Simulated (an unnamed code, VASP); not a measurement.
# Si71N (N_Si) in two plane-wave programs

Wanted: the spread between two codes on one cell, functional and k mesh. Of the first pair: The structure shown is the start of the unnamed-code relaxation below; VASP solves that cell, so the two are compared at the walk's first step.

Program: the unnamed code. Level of theory: plane waves, with VASP 6.6.1 beside it; PBEsol. Results are calculated unless marked as measured.

## (1) The structure

The cell holds 72 atoms: 71 Si and 1 N. Its edges and angles: a = 11.527 Å, b = 11.527 Å, c = 15.369 Å, α = 60.0°, β = 60.0°, γ = 60.0°. It derives from Si (Si (Fd-3m)). Nearest the centre at fractional (0.583, 0.583, 0.438): N72 at 0.05 Å, Si35 at 2.33 Å, Si59 at 2.34 Å, Si37 at 2.35 Å, Si43 at 2.40 Å, Si33 at 3.82 Å, Si40 at 3.82 Å, Si13 at 3.83 Å. The cell carries charge +2.

As a file:

```
Si N
1.0
     0.00000    8.15058    8.15058
     8.15058    0.00000    8.15058
    10.86745   10.86745    0.00000
Si N
71 1
Direct
  0.25356 0.25153 0.18394
  0.16910 0.16208 0.12734
  0.24801 0.25530 0.43637
  0.16572 0.17151 0.37480
  0.24591 0.25423 0.68836
  0.16374 0.16541 0.62886
  0.24758 0.25082 0.93520
  0.16749 0.16351 0.87326
  0.24619 0.58231 0.19102
  0.16400 0.49910 0.12890
  0.24998 0.57842 0.43996
  0.17193 0.49886 0.37326
  0.24847 0.58774 0.68460
  0.16689 0.49967 0.62179
  0.24800 0.58792 0.93492
  0.17116 0.50078 0.87211
  0.25215 0.91141 0.18828
  0.16836 0.83059 0.12813
  0.24489 0.91744 0.43846
  0.16541 0.83747 0.37188
  0.24715 0.92070 0.68893
  0.16585 0.83045 0.62391
  0.25253 0.91187 0.93961
  0.17007 0.82876 0.87656
  0.58379 0.24559 0.19067
  0.49681 0.16496 0.12871
  0.58047 0.25306 0.43505
  0.50107 0.16266 0.37823
  0.58736 0.25123 0.68685
  0.50139 0.16936 0.62585
  0.58718 0.24669 0.93549
  0.50367 0.16840 0.87162
  0.57910 0.58630 0.18966
  0.50524 0.49834 0.12419
  0.49728 0.50459 0.37575
  0.58805 0.57946 0.68716
  0.50443 0.50050 0.62441
  0.58530 0.57980 0.94046
  0.49803 0.49604 0.87682
  0.58705 0.91533 0.18893
  0.50439 0.82905 0.12492
  0.58264 0.92036 0.43868
  0.49688 0.83837 0.37385
  0.58538 0.91949 0.68763
  0.49508 0.83571 0.62482
  0.57851 0.91827 0.93734
  0.49512 0.83680 0.87602
  0.92043 0.24701 0.18521
  0.82952 0.16933 0.12751
  0.91370 0.24824 0.43725
  0.82875 0.17058 0.37582
  0.91364 0.25434 0.68543
  0.83577 0.16720 0.62113
  0.92130 0.24966 0.93450
  0.83112 0.16350 0.87551
  0.91810 0.58756 0.18467
  0.83629 0.49807 0.12198
  0.92137 0.57944 0.43727
  0.83162 0.49671 0.37866
  0.91580 0.58816 0.68474
  0.83789 0.50069 0.62217
  0.91183 0.58546 0.93981
  0.83530 0.49469 0.87628
  0.91984 0.91486 0.18443
  0.83769 0.83317 0.12176
  0.91214 0.91742 0.44055
  0.83811 0.83076 0.37544
  0.91882 0.91981 0.68712
  0.82834 0.83445 0.62750
  0.91309 0.91465 0.94080
  0.83518 0.83229 0.87166
  0.57813 0.58419 0.43883
```

## (2) the unnamed code: relaxation, PBEsol

The unnamed code runs on its default PAW (the set named soft_2) files.

The two programs are compared at the cell with which this relaxation starts, whose forces are those of its first step.

Contents of input.yaml:

```yaml
crystal:
  lattice:
    - [0.0, 2.71686156, 2.71686156]
    - [2.71686156, 0.0, 2.71686156]
    - [2.71686156, 2.71686156, 0.0]
  atoms:
    - { symbol: Si, position: [0.75, 0.75, 0.75] }
    - { symbol: Si, position: [0.5, 0.5, 0.5] }
  supercell: [3, 3, 4]
  defects: [{ substitution: { at: 34, symbol: "N" } }]
total_charge: 2
basis:
  ecutwfc: 420
  xc_grid: 2
hamiltonian:
  xc: pbesol
kpoints:
  mp_grid: { grid: [1, 1, 1], shift: [0.25, 0.25, 0.25] }
magnetization:
  spin_polarized: true
  initial_magnetization: 1
  spin_locking: { lock_magnetization: hard }
scf:
  occupations: { method: fixed }
  max_iter: 60
output:
  forces: true
  charged_corrections: { epsilon: 13.29, static_epsilon: 13.29 }
relax:
  f_tol: 0.02
  max_steps: 80
  random_displacement: { amplitude: 0.05, seed: 9386 }
checkpoint:
  write: "../qp2_M1.relax.run"
  compress: false
  write_wavefunctions: true
  write_every: 100000
```

Launch:

```console
> dft run input.yaml --threads 4 --pin off --max-ram 6594MiB --backend cpu --events-out ev --progress --plain --runs-dir out
```

Numbers of over 12 decimals in the logs are rounded to 6 here.

The program printed:

```text
Engine: dft, aarch64-unknown-linux-gnu
Pseudopotentials: kind: paw
Pseudopotential: Si, paw, valence charge 4, recommended cutoff 420 eV (normal), Si.paw
Pseudopotential: N, paw, valence charge 5, recommended cutoff 420 eV (normal), N.paw
Functional definition: PBEsol
  exchange = pbesol_x
  correlation = pbesol_c
Crystal: 72 atoms, lattice volume = 1443.893 Å³
Basis set: ecut = 420 eV, 28153 PW (Γ), exchange–correlation on 160×160×216 points (8 copies of the dense FFT grid, shifted against one another)
Bands: 216, of which v1, the nominal top of the filled ones, is band 144 counted from 1 (143 counted from 0)
Symmetry: 1 space group operations
k-points: 1
Non-local potential: Si, projectors of the file, l = 0: 2, l = 1: 2, l = 2: 2
Non-local potential: N, projectors of the file, l = 0: 2, l = 1: 2, l = 2: 1
PAW form: soft (Blöchl's): semilocal exchange-correlation on the pseudo side does not see the compensation charge
PAW frozen core: Si, regenerated for the run's functional, and the local potential with it (the file was generated under x = pbe(κ = 0.804, μ = 0.219515), c = pbe(β = 0.066725))
PAW frozen core: N, regenerated for the run's functional, and the local potential with it (the file was generated under x = pbe(κ = 0.804, μ = 0.219515), c = pbe(β = 0.066725))
PAW one-centre angular grid: Si, 110 points (default); XC on 64 Gauss nodes
PAW one-centre angular grid: N, 110 points (default); XC on 64 Gauss nodes
Initial density: superposition of atomic densities (chi_scale 0.1, normalization cell, long waves kept (reshape's long-wave potential 0.40 eV rms))
Starting moments: Σ|m| = 1 μB on 72 of 72 sites
Initial wavefunctions: pseudopotential atomic-orbital guess
Functional: x = pbesol(κ = 0.804, μ = 0.123457), c = pbesol(β = 0.046)
SCF iter   1: F=—  HF=-44522.634445 eV  |F-HF|=—  |Δ(HF+E_count)|=         —  Δρ=2.80e-2 (↑2.62e-2 ↓2.80e-2)  dr2=7.53e1  dr2_m=8.52e-2  M=1.000 μB ∫|m|=1.004 μB  β_m=0.30  ethr=3.10e-3  ⟨swp⟩=5.0  Hψ=1518  notcnv=0  defer=134
preconditioner: auto → Resta (q_TF=auto, 2.084 Å⁻¹)  ε∞=5.4  [insulator: Δε(μ)=0.197 eV  Ē_g=7.885 eV  n_scr=224 (ndim 8)  ℏωp=16.6 eV  f_vac=0.000  ε∞_Penn≈5.4]
spin=Collinear: Resta preconditioning applied to the charge; magnetization (m = ρ↑ − ρ↓) channel mixes plain (no charge-response kernel on spin).
SCF iter   2: F=—  HF=-44514.828485 eV  |F-HF|=—  |Δ(HF+E_count)|=    7.81e0  Δρ=1.83e-2 (↑1.83e-2 ↓1.80e-2)  dr2=2.00e1  dr2_m=8.84e-3  M=1.000 μB ∫|m|=1.010 μB  β_m=0.38  ethr=3.10e-3  ⟨swp⟩=4.0  Hψ=816  notcnv=0  defer=139
SCF iter   3: F=—  HF=-44511.565108 eV  |F-HF|=—  |Δ(HF+E_count)|=    3.26e0  Δρ=1.15e-2 (↑1.15e-2 ↓1.12e-2)  dr2=8.46e0  dr2_m=3.88e-3  M=1.000 μB ∫|m|=1.028 μB  β_m=0.56  ethr=3.10e-3  ⟨swp⟩=3.0  Hψ=666  notcnv=0  defer=141
SCF iter   4: F=—  HF=-44509.438371 eV  |F-HF|=—  |Δ(HF+E_count)|=    2.13e0  Δρ=1.79e-3 (↑1.72e-3 ↓1.79e-3)  dr2=2.78e-1  dr2_m=1.13e-3  M=1.000 μB ∫|m|=1.087 μB  β_m=0.59  ethr=2.95e-3  ⟨swp⟩=3.0  Hψ=409  notcnv=0  defer=141
SCF iter   5: F=—  HF=-44509.436842 eV  |F-HF|=—  |Δ(HF+E_count)|=   1.53e-3  Δρ=8.30e-4 (↑7.58e-4 ↓8.30e-4)  dr2=3.19e-2  dr2_m=5.71e-4  M=1.000 μB ∫|m|=1.089 μB  β_m=0.80  ethr=9.69e-5  ⟨swp⟩=2.5  Hψ=665  notcnv=0  defer=141
SCF iter   6: F=—  HF=-44509.457069 eV  |F-HF|=—  |Δ(HF+E_count)|=   2.02e-2  Δρ=1.65e-4 (↑1.63e-4 ↓1.65e-4)  dr2=3.82e-3  dr2_m=4.87e-6  M=1.000 μB ∫|m|=1.081 μB  β_m=0.82  ethr=1.11e-5  ⟨swp⟩=2.5  Hψ=588  notcnv=0  defer=141
SCF iter   7: F=—  HF=-44509.458584 eV  |F-HF|=—  |Δ(HF+E_count)|=   1.52e-3  Δρ=4.32e-5 (↑3.71e-5 ↓4.32e-5)  dr2=1.32e-4  dr2_m=9.89e-7  M=1.000 μB ∫|m|=1.080 μB  β_m=0.89  ethr=1.33e-6  ⟨swp⟩=2.0  Hψ=522  notcnv=0  defer=141
SCF iter   8: F=—  HF=-44509.458650 eV  |F-HF|=—  |Δ(HF+E_count)|=   6.62e-5  Δρ=1.16e-5 (↑1.13e-5 ↓1.16e-5)  dr2=1.75e-5  dr2_m=4.80e-8  M=1.000 μB ∫|m|=1.080 μB  β_m=0.88  ethr=4.59e-8  ⟨swp⟩=2.0  Hψ=583  notcnv=0  defer=141
SCF iter   9: F=-44509.458654 eV  HF=-44509.458654 eV  |F-HF|=5.76e-7  |Δ(HF+E_count)|=   3.82e-6  Δρ=3.77e-6 (↑3.47e-6 ↓3.77e-6)  dr2=1.51e-6  dr2_m=9.25e-9  M=1.000 μB ∫|m|=1.080 μB  ethr=3.48e-9  ⟨swp⟩=4.0  Hψ=1039  notcnv=0
SCF 1 converged in 9 iterations: F = -44509.458654 eV  dr2 = 1.51e-6
  greatest PAW one-centre occupation: 0.800 electrons in one spin orbital (limit 2), on the N atom at site 34 (counted from 0), in its partial waves of l = 0
relax step   1: F+E_penalty+E_count = -44509.45865374 eV  Δ(F+E_penalty+E_count) = +0.000e0 eV  max|allowed force component| = 1.786e0 eV/Å  Δτ_max = 0.0000 Å  (9 SCF iters, dr2 threshold 1.00e-5 eV, accepted)
Initial density: handed on by an earlier stage of this run
Starting moments: Σ|m| = 1 μB on 72 of 72 sites; this step starts from the density that it was given
Initial wavefunctions: those handed on with the density
[...]
k-point 0 ↓: bands = [... 140 lower, 5.3768, 5.5118, 5.8965, 5.9858, 6.1909, 6.8116, 7.0316, 7.2274, ... 68 higher]
--- Relaxed structure (6 steps of the walk, 6 accepted, 0 SCFs on fresh bases) ---
  F+E_penalty+E_count = -44512.20589544 eV   max|allowed force component| = 8.942e-3 eV/Å
  atoms:
    - { symbol: Si, position: [0.249281, 0.249247, 0.188742] }
    - { symbol: Si, position: [0.167226, 0.167111, 0.124419] }
    - { symbol: Si, position: [0.249581, 0.249585, 0.437961] }
    - { symbol: Si, position: [0.166280, 0.166333, 0.375642] }
    - { symbol: Si, position: [0.250373, 0.250414, 0.687240] }
    - { symbol: Si, position: [0.165938, 0.165904, 0.626478] }
    - { symbol: Si, position: [0.251378, 0.251508, 0.935750] }
    - { symbol: Si, position: [0.166715, 0.166625, 0.875469] }
    - { symbol: Si, position: [0.249131, 0.583714, 0.188403] }
    - { symbol: Si, position: [0.160476, 0.498797, 0.131132] }
    - { symbol: Si, position: [0.255196, 0.584911, 0.438175] }
    - { symbol: Si, position: [0.165767, 0.499256, 0.375771] }
    - { symbol: Si, position: [0.259006, 0.585106, 0.678558] }
    - { symbol: Si, position: [0.165720, 0.500207, 0.625581] }
    - { symbol: Si, position: [0.246536, 0.582442, 0.941070] }
    - { symbol: Si, position: [0.173338, 0.500849, 0.869647] }
    - { symbol: Si, position: [0.251167, 0.917289, 0.186160] }
    - { symbol: Si, position: [0.166276, 0.833374, 0.125364] }
    - { symbol: Si, position: [0.255195, 0.909448, 0.438167] }
    - { symbol: Si, position: [0.166492, 0.833908, 0.374503] }
    - { symbol: Si, position: [0.250412, 0.915982, 0.687612] }
    - { symbol: Si, position: [0.166348, 0.833458, 0.625075] }
    - { symbol: Si, position: [0.250171, 0.916957, 0.937071] }
    - { symbol: Si, position: [0.166558, 0.832189, 0.875984] }
[...]
- { symbol: N, position: [0.583875, 0.583821, 0.437617] }
[...]
- { symbol: Si, position: [0.916578, 0.916603, 0.187105] }
    - { symbol: Si, position: [0.833316, 0.833249, 0.124461] }
    - { symbol: Si, position: [0.916843, 0.916830, 0.437186] }
    - { symbol: Si, position: [0.833202, 0.833133, 0.375423] }
    - { symbol: Si, position: [0.917015, 0.916904, 0.686573] }
    - { symbol: Si, position: [0.833155, 0.833186, 0.625148] }
    - { symbol: Si, position: [0.917182, 0.917104, 0.936389] }
    - { symbol: Si, position: [0.833771, 0.833857, 0.874009] }
```

It took 2.3 min on 4 threads of Arm Neoverse V2, shared host.

In the SCF lines HF is the Harris–Foulkes energy and dr2 the Hartree energy of the density residual, in eV; the loop may stop once dr2 is under the threshold and the program's other checks hold. Hψ counts applications of the Hamiltonian.

## (3) VASP: single point, PBEsol, start cell, pair 1

The same cell, functional and mesh now go to VASP, with its own data sets.

Lines of VASP's logs that name or quote its potential files are left out.

Contents of INCAR:

```
SYSTEM = Si71N
PREC = Accurate
ENCUT = 520
EDIFF = 1E-06
NELM = 200
ISMEAR = 0
SIGMA = 0.01
LREAL = Auto
ALGO = Normal
GGA = PS
NELECT = 287
NBANDS = 200
ISPIN = 2
MAGMOM = 0.01 0.01 0.01 0.01 0.01 0.01 0.01 0.01 0.01 0 0.01 0.01 0.01 0.01 0 0 0.01 0.01 0.01 0.01 0.01 0.01 0.01 0.01 0.01 0 0.01 0.01 0.01 0.01 0 0 0 0 0 0 0 0 0 0 0.01 0.01 0 0.01 0.01 0.01 0.01 0.01 0.01 0.01 0.01 0.01 0.01 0.01 0.01 0 0.01 0.01 0 0.01 0.01 0.01 0.01 0.01 0.01 0.01 0.01 0.01 0.01 0.01 0.01 0.01
LORBIT = 11
LWAVE = .FALSE.
LCHARG = .FALSE.
ISIF = 2
ISYM = 0
NUPDOWN = 1
LASPH = .TRUE.
GGA_COMPAT = .FALSE.
NCORE = 2
```

Contents of POSCAR:

```
Si71N
1.0
    0.0000000000      8.1505846807      8.1505846807
    8.1505846807      0.0000000000      8.1505846807
   10.8674462410     10.8674462410      0.0000000000
Si N
71 1
Direct
    0.2535622389      0.2515255752      0.1839427089
    0.1690982370      0.1620760414      0.1273389782
    0.2480124530      0.2553040771      0.4363739553
    0.1657159030      0.1715104566      0.3748049367
    0.2459121129      0.2542349514      0.6883597429
    0.1637418114      0.1654137160      0.6288649926
    0.2475826065      0.2508223741      0.9352011296
    0.1674928307      0.1635073497      0.8732635331
    0.2461927676      0.5823095135      0.1910235352
    0.1640041239      0.4991038876      0.1289003386
    0.2499812075      0.5784196085      0.4399595723
    0.1719295063      0.4988586904      0.3732569649
    0.2484738923      0.5877402282      0.6846031105
    0.1668944074      0.4996728651      0.6217910676
    0.2480044168      0.5879229758      0.9349168861
    0.1711568010      0.5007754854      0.8721058094
    0.2521547325      0.9114084193      0.1882799744
    0.1683609279      0.8305890025      0.1281330470
    0.2448929222      0.9174423422      0.4384603700
    0.1654113236      0.8374732939      0.3718810207
    0.2471469936      0.9207032126      0.6889310822
    0.1658473046      0.8304500554      0.6239127712
    0.2525313313      0.9118657484      0.9396061203
    0.1700743019      0.8287638574      0.8765562570
    0.5837886098      0.2455877190      0.1906716126
    0.4968057702      0.1649607424      0.1287135422
    0.5804667622      0.2530585941      0.4350537739
    0.5010667529      0.1626566746      0.3782305345
    0.5873558386      0.2512274371      0.6868480722
    0.5013863618      0.1693588931      0.6258508070
    0.5871821700      0.2466867199      0.9354853730
    0.5036749093      0.1683992074      0.8716195866
    0.5790969219      0.5862975096      0.1896616237
    0.5052415454      0.4983350470      0.1241867657
    0.4972765340      0.5045886475      0.3757450839
    0.5880522303      0.5794595952      0.6871629576
    0.5044283522      0.5004966097      0.6244135788
    0.5852970292      0.5797996322      0.9404638195
    0.4980329214      0.4960443524      0.8768184621
    0.5870497256      0.9153329230      0.1889305412
    0.5043897660      0.8290495424      0.1249206548
    0.5826390604      0.9203644025      0.4386833755
    0.4968779123      0.8383729226      0.3738535632
    0.5853793546      0.9194903548      0.6876308228
    0.4950833171      0.8357078378      0.6248173075
    0.5785116264      0.9182650439      0.9373428471
    0.4951236823      0.8367984344      0.8760183661
    0.9204345202      0.2470076171      0.1852120963
    0.8295192633      0.1693250305      0.1275111898
    0.9137013836      0.2482390625      0.4372480337
    0.8287543489      0.1705754316      0.3758230231
    0.9136426762      0.2543377047      0.6854333424
    0.8357712074      0.1671984346      0.6211308389
    0.9212962375      0.2496607397      0.9345000449
    0.8311152838      0.1634966757      0.8755066544
    0.9180975713      0.5875558856      0.1846736534
    0.8362874281      0.4980667840      0.1219842703
    0.9213673367      0.5794354252      0.4372749029
    0.8316207077      0.4967112371      0.3786643070
    0.9158026439      0.5881555971      0.6847386069
    0.8378880494      0.5006867188      0.6221664548
    0.9118266715      0.5854643178      0.9398144949
    0.8353006891      0.4946917501      0.8762814914
    0.9198382440      0.9148566382      0.1844256190
    0.8376884319      0.8331681427      0.1217634273
    0.9121399619      0.9174197058      0.4405457266
    0.8381141682      0.8307648795      0.3754400445
    0.9188181944      0.9198092890      0.6871156603
    0.8283371395      0.8344473760      0.6275022529
    0.9130891576      0.9146481868      0.9407963263
    0.8351830901      0.8322864881      0.8716619609
    0.5781256418      0.5841926913      0.4388307882
```

Contents of KPOINTS:

```
Points of the shifted mesh
1
Reciprocal
 0.2500000000  0.2500000000  0.2500000000 1
```

Potentials, in the order of the species: Si and N (PBE family, release 64).

Launch:

```console
> mpirun -np 8 vasp_std
```

The program printed:

```text
[banner, memory and clock lines left out]
running    8 mpi-ranks, on    1 nodes
[...]
|                                                                             |
|               ----> ADVICE to this user running VASP <----                  |
|                                                                             |
|     You enforced a specific xc type in the INCAR file but a different       |
|     [... a line on the potential file left out ...]
|     I HOPE YOU KNOW WHAT YOU ARE DOING!                                     |
|                                                                             |

 LDA part: xc-table for (Slater+PW92), standard interpolation
 POSCAR, INCAR and KPOINTS ok, starting setup
[...]
entering main loop
       N       E                     dE             d eps       ncg     rms          rms(c)
DAV:   1     0.693839608944E+03    0.69384E+03   -0.10850E+05   800   0.119E+03
DAV:   2    -0.348602254409E+03   -0.10424E+04   -0.97470E+03   952   0.177E+02
DAV:   3    -0.426614111489E+03   -0.78012E+02   -0.76300E+02   992   0.423E+01
DAV:   4    -0.428913231541E+03   -0.22991E+01   -0.22726E+01   984   0.835E+00
DAV:   5    -0.428993102859E+03   -0.79871E-01   -0.79680E-01   976   0.151E+00BRMIX: very serious problems
 the old and the new charge density differ
 old charge density:   289.00000 new  287.00000
    0.298E+01
DAV:   6    -0.423433630516E+03    0.55595E+01   -0.60326E+00  1200   0.474E+00    0.182E+01
DAV:   7    -0.421608765869E+03    0.18249E+01   -0.44531E+00  1088   0.593E+00    0.660E+00
DAV:   8    -0.420782661931E+03    0.82610E+00   -0.19555E+00  1120   0.352E+00    0.124E+00
DAV:   9    -0.420886102873E+03   -0.10344E+00   -0.13189E+00   920   0.174E+00    0.130E+00
[...]
DAV:  14    -0.420869792996E+03   -0.50185E-04   -0.48815E-04  1072   0.370E-02    0.295E-02
DAV:  15    -0.420869802955E+03   -0.99593E-05   -0.32041E-05   880   0.115E-02    0.200E-02
DAV:  16    -0.420869802103E+03    0.85195E-06   -0.97274E-06  1008   0.545E-03
   1 F= -.42086980E+03 E0= -.42086980E+03  d E =-.249080E-13  mag=     0.9999
```

Parts of OUTCAR (step 3):

```text
  FREE ENERGIE OF THE ION-ELECTRON SYSTEM (eV)
  ---------------------------------------------------
  free  energy   TOTEN  =      -420.8698021035 eV

  energy  without entropy=     -420.8698021035  energy(sigma->0) =     -420.86980210

 magnetization (x)
# of ion       s       p       d       tot
------------------------------------------
    1        0.000   0.007   0.000   0.007
    2        0.000   0.007   0.000   0.007
    3        0.000   0.008   0.000   0.008
    4        0.000   0.006   0.000   0.006
    5        0.000   0.009   0.000   0.009
    6        0.000   0.007   0.000   0.007
    7        0.000   0.009   0.000   0.009
    8        0.000   0.007   0.000   0.007
    9        0.000   0.006   0.000   0.006
   10        0.000   0.004   0.000   0.004
   11        0.000   0.006   0.000   0.006
   12        0.000   0.003   0.000   0.004
   13        0.000   0.004   0.000   0.004
[...]
--------------------------------------------------
tot          0.017   0.450   0.000   0.466

[... 1 further part left out ...]
```

The run ends at a pressure of -2.69 GPa, with forces up to 2.2 eV/Å.

## (4) Comparison

Known differences besides the potentials themselves: VASP starts from the moments at which the unnamed code ended; fixed occupations in the unnamed code, narrow Gaussian smearing in VASP; the cutoff is 420 eV in the unnamed code and 520 eV in VASP (PREC = Accurate, projectors in real space); the unnamed code makes its cores anew for this functional, VASP keeps those of its PBE data sets. Total energies have different zeros and are not compared.

Forces on 8 of the 72 atoms, those with the largest forces and the largest differences (eV/Å; atoms numbered as in POSCAR):

| atom | unnamed code x, y, z | VASP x, y, z |
| --- | --- | --- |
| Si11 | 0.598, -0.631, 0.985 | 0.600, -0.634, 0.986 |
| Si35 | 0.897, 1.473, 1.027 | 0.900, 1.474, 1.032 |
| Si37 | -1.093, -1.786, 0.673 | -1.096, -1.789, 0.674 |
| Si42 | -0.986, 0.595, -0.476 | -0.991, 0.598, -0.476 |
| Si43 | -0.755, 1.318, -1.121 | -0.754, 1.320, -1.122 |
| Si56 | 0.069, 0.028, -1.093 | 0.070, 0.025, -1.098 |
| Si59 | 0.791, -1.642, -0.555 | 0.794, -1.644, -0.557 |
| Si62 | -1.037, -0.066, 0.509 | -1.041, -0.067, 0.510 |

The forces differ by 1.8 meV/Å r.m.s., which is 0.3 % of the r.m.s. force of 0.532 eV/Å (both taken over all components). Moments aren't recorded for both runs of this pair, so they may hold unlike magnetic states. The cell carries a charge of +2 e against a uniform background, so its pressure also hangs on how the neutralising background is counted, and in a defect's cell a gap may be the spacing between its levels.

(Part 1 of 2 ends here.)

[Lines on the potential files, build, host, timing and source positions are cut from VASP's logs without a mark.]

[Logs are printed without paths, hosts, clocks, repeated set-up lines and the standing remarks that a program may print on its own settings, such as how far it seeks lower states.]

[Hosts, paths, dates, database ids (printed as entryN), source tags and the programs' standing remarks are cut or masked in the printed files.]

[VASP runs that did not converge can be left out without a line of their own.]
